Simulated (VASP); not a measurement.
Wanted: the native input for a VASP 6.6.1 run.

```
Task                   : single point
Functional             : PBE
Potentials or basis    : VASP PAW PBE potentials, release 64 (Y_sv_GW, C_GW)
Cutoff                 : 500 eV
k mesh                 : 5 × 5 × 5
Occupations            : gaussian, width 0.02 eV
Spin                   : no spin polarisation
Further INCAR settings : ALGO = Fast; EDIFF = 1e-06
```

The structure of YC2 lies in POSCAR:

```
YC2
1.0
   -1.8385500000      1.8385500000      3.0941000000
    1.8385500000     -1.8385500000      3.0941000000
    1.8385500000      1.8385500000     -3.0941000000
Y C
1 2
Direct
    0.0000000000      0.0000000000      0.0000000000
    0.6049000000      0.6049000000      0.0000000000
    0.3951000000      0.3951000000      0.0000000000
```

These files were run (other wordings do the same):

INCAR

```
SYSTEM = YC2
PREC = Accurate
ENCUT = 500
EDIFF = 1E-6
ISMEAR = 0
SIGMA = 0.02
LREAL = .False.
LASPH = .True.
NELM = 80
ALGO = Fast
ISIF = 2
LWAVE = .False.
LCHARG = .False.
GGA = PE
```

KPOINTS

```
Automatic mesh
0
Gamma
  5 5 5
  0 0 0
```

Potentials or basis: VASP PAW PBE potentials, release 64 (Y_sv_GW, C_GW).

The run is started by

```sh
$ cat potpaw_PBE.64/Y_sv_GW/POTCAR potpaw_PBE.64/C_GW/POTCAR > POTCAR
$ mpirun -np 1 vasp_std > vasp.out
```

It gave:

| Property | Result |
| --- | --- |
| Pressure | -0.1 GPa |
| Largest force | 0.188 eV/Å |
| Band gap on the k mesh | none (metal or under the smearing width) |

Caveat: the k mesh is coarse (spacing up to 0.48 Å⁻¹), so the values aren't converged; the cutoff is under 1.25 times the usual one of these potentials, so pressure, stress and relaxed cells hold a basis-set (Pulay) error.

Wall time 19 s on 1 thread of Intel(R) Xeon(R) Platinum 8259CL CPU @ 2.50GHz (Skylake/Cascade Lake), with other jobs on the host, peak memory 0.17 GiB.
